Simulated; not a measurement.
Computed with DFT PBE, scalar-relativistic, plane waves, PAW. Settings: cutoff 420 eV, Γ-centred meshes spaced at most about 0.3 Å⁻¹ (2π included), Gaussian smearing. No spin polarisation.

These are static total energies at zero pressure.

Question: Order these relaxed structures of Li3P by energy, lowest first, with the energy over the lowest of them.
A. Space group P6_3/mmc (No. 194), hexagonal, a = 4.228 Å, c = 7.553 Å. Li on a site of symmetry -6m2 is surrounded by 3 P at 2.44 Å and 6 Li at 2.74 Å; Li on a site of symmetry 3m has 1 Li at 2.51 Å, 1 P at 2.52 Å, 6 Li at 2.74–2.75 Å and 3 P at 2.74 Å; P has 5 Li at 2.44–2.52 Å and 6 Li at 2.74 Å.
B. Space group P6/mmm (No. 191), hexagonal, a = 9.357 Å, c = 4.745 Å. Around Li on a site of symmetry mmm lie 2 P at 2.37 Å; Li on a site of symmetry mm2 is surrounded by 2 P at 2.38 Å; P has 6 Li at 2.37–2.38 Å.

Answer: A (0 meV/atom), B (222 meV/atom). Forms: A Na3As type, P6_3/mmc; B P6/mmm. Counting Li atoms around P (those within 1.25 times the shortest such distance or 1.15 times the sum of covalent radii): A has P 11; B has P 6. Origin: A, reached from a Materials Project cell; B, invented.

Cells relaxed within their symmetry can be saddle points. Some candidate types were left out of the draw beforehand, so a known form may be missing.
